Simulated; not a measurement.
Runs of the program on LaSi3Ir. The structure is tetragonal, space group I4mm (No. 107). The conventional cell has a = 4.278 Å, b = 4.278 Å, c = 9.830 Å, α = 90.00°, β = 90.00°, γ = 90.00°. Ir (site symmetry 4mm) is surrounded by 5 Si at 2.38 to 2.40 Å. La (site symmetry 4mm) has 12 Si at 3.15 to 3.34 Å and 5 Ir at 3.39 Å as nearest neighbours. Si (site symmetry 4mm) is surrounded by 1 Ir at 2.40 Å and 4 Si at 2.60 Å. Around Si (site symmetry 2mm) lie 2 Ir at 2.38 Å and 2 Si at 2.60 Å.

| level | pressure (GPa) | relaxed volume (Å³/atom) |
| --- | --- | --- |
| BLYP+D4 | 0.0 | 18.03 |
| BLYP+D3(BJ) | 0.0 | (b) |
| revPBE+D4 | 0.0 | (a) |
| RPBE+D3(BJ) | 0.0 | 15.01 |
| revPBE+D3(BJ) | 0.0 | 17.35 |

Alike in all rows: task relaxation of cell and atoms; potentials or basis built-in PAW; no spin polarisation; cell relaxed; k mesh 9 × 9 × 9; cutoff (eV) 420; smearing fermi-dirac 0.05 eV.

Problem. Estimate the missing entries.

Solution. (a) 17.51; (b) 17.77.

Caveats: the plane-wave basis is chosen anew once the cell has moved, so the energies of steps on either side of that aren't comparable; the PAW data sets come from PBE, with cores solved anew for the run's functional, which leaves a small shift of forces and pressure; pairwise dispersion overbinds metals, which lowers pressure and volume (some runs); the volume moved by over 15 % (some runs); the volume moved by -17 % from the deposited cell, more than functionals usually miss (some runs).

Wall-clock times with 5 atoms in the input: BLYP+D3(BJ) cell relaxation, 25 s; revPBE+D4 cell relaxation, 25 s; BLYP+D4 cell relaxation, 25 s; revPBE+D3(BJ) cell relaxation, 29 s; RPBE+D3(BJ) cell relaxation, 44 s. They ran on 2 threads of Intel Xeon 6975P-C (Granite Rapids). The times give a sense of scale, and aren't a controlled comparison. The hosts were shared with other jobs. The program was a development build.
